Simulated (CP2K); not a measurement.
# InRh: equation of state with PBE

InRh:

```xyz
2
Lattice="3.1960 0.0000 0.0000 0.0000 3.1960 0.0000 0.0000 0.0000 3.1960" Properties=species:S:1:pos:R:3 pbc="T T T"
In    1.5980    1.5980    1.5980
Rh    0.0000    0.0000    0.0000
```

| Property | Result |
| --- | --- |
| Program | CP2K 2026.2 |
| Task | equation of state |
| Functional | PBE |
| Potentials or basis | POTENTIAL_UZH In GTH-PBE-q13, Rh GTH-PBE-q17; TZVP-MOLOPT-PBE-GTH basis |
| Density cutoff | 6123 eV |
| k mesh | 8 × 8 × 8 |
| Occupations | fermi-dirac, width 0.05 eV |
| Spin | no spin polarisation |

The equilibrium volume is 17.16 Å³/atom, the bulk modulus is 150 GPa and the pressure derivative of the bulk modulus is 5.0.

Energy against volume, from the lowest point:
| volume (Å³/atom) | energy (meV/atom) |
| --- | --- |
| 15.343 | 112.61 |
| 15.670 | 72.50 |
| 15.996 | 42.19 |
| 16.323 | 20.72 |
| 16.649 | 7.09 |
| 16.976 | 0.45 |
| 17.302 | 0.00 |

All runs of the series together: 11 min on 1 thread of Intel(R) Xeon(R) Platinum 8488C (Sapphire Rapids), with other jobs on the host.

Caveat: the basis of atomic orbitals isn't converged, which shifts pressures, moduli and gaps. Zero-point motion and thermal expansion aren't in these numbers.
